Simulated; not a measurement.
How much do the gradients of CaLaAl3O7 depend on the method?

Cell: a Materials Project structure (computed, not necessarily an observed phase).

```cif
data_CaLaAl3O7
_symmetry_space_group_name_H-M 'P2_1'
_symmetry_Int_Tables_number 4
_cell_length_a 5.2063
_cell_length_b 7.8755
_cell_length_c 7.8708
_cell_angle_alpha 90.000
_cell_angle_beta 90.756
_cell_angle_gamma 90.000
loop_
_atom_site_label
_atom_site_type_symbol
_atom_site_symmetry_multiplicity
_atom_site_Wyckoff_symbol
_atom_site_fract_x
_atom_site_fract_y
_atom_site_fract_z
Ca Ca 2 a 0.9870 0.6653 0.0791
La La 2 a 0.9866 0.3397 0.4047
Al5 Al 2 a 0.5418 0.8566 0.8972
Al7 Al 2 a 0.5389 0.1438 0.6104
Al9 Al 2 a 0.5005 0.5005 0.7494
O11 O 2 a 0.3162 0.5045 0.2433
O13 O 2 a 0.2054 0.8550 0.8838
O15 O 2 a 0.2024 0.1372 0.6019
O17 O 2 a 0.3099 0.8408 0.3468
O19 O 2 a 0.3031 0.1643 0.1651
O21 O 2 a 0.6907 0.9052 0.0939
O23 O 2 a 0.6950 0.0870 0.4169
```

One atom of each set is listed.

First run. All values are calculated (DFT, PBE, plane waves and PAW, scalar-relativistic, 420 eV cutoff, Γ-centred 5×3×3 k-points, Fermi–Dirac smearing 0.02 eV), not measured.

```tsv
site	V_zz (10²¹ V/m²)	η
Ca	-3.01	0.30
La	-18.41	0.07
Al5	-1.77	0.49
Al7	-1.74	0.50
Al9	0.92	0.36
O11	-1.33	0.84
O13	1.54	0.24
O15	1.89	0.34
O17	-1.80	0.93
O19	1.69	0.91
O21	-1.97	0.90
O23	1.59	0.87
```

Second run. The same atoms and settings, except that the functional is r2SCAN and the cutoff is 500 eV.

(1) What does the second run give?

Results:

(1) 

| site | V_zz | η | change of V_zz |
| --- | --- | --- | --- |
| Ca | -3.09 | 0.28 | -0.08 |
| La | -18.99 | 0.08 | -0.58 |
| Al5 | -1.80 | 0.48 | -0.03 |
| Al7 | -1.77 | 0.49 | -0.03 |
| Al9 | 0.89 | 0.38 | -0.03 |
| O11 | -1.21 | 0.75 | +0.12 |
| O13 | 1.46 | 0.21 | -0.08 |
| O15 | 1.85 | 0.29 | -0.04 |
| O17 | -1.71 | 0.89 | +0.09 |
| O19 | -1.56 | 0.98 | – |
| O21 | -1.86 | 0.82 | +0.11 |
| O23 | 1.50 | 0.98 | -0.09 |

The largest change of V_zz along a kept axis is on La, from -18.41 to -18.99. In per cent, |V_zz| changes by +3 on Ca, +3 on La, -3 to +2 on Al, -9 to -2 on O (all sites that start above 0.5, bar those whose gradient vanishes or changes sign or whose main axis turns by over 40°). On O19 the largest principal value lies along another axis in the second run, so the two V_zz can't be compared directly.

Without spin–orbit coupling (the program notes it for La) the gradients can shift by some per cent, and by up to a factor of two, as the program warns.
For the second run: The largest force is 0.4 eV/Å, so the atoms aren't at the calculated equilibrium and relaxing them would move these values. With these PAW files V_zz is typically within 2 to 3 % of all-electron values, but misses above 10 % occur on Al.

Cost: of two timed runs behind this (inputs of 24 atoms), the shorter took 60 s of wall time and the longer 2 min, on one thread of Intel Xeon Platinum 8375C (Ice Lake). Launch command: `dft run input.yaml --threads 1 --pin off --max-ram 2560MiB --backend cpu --events-out ev --progress --plain --runs-dir out`. The hosts were shared, so the times are rough. The program was a development build.
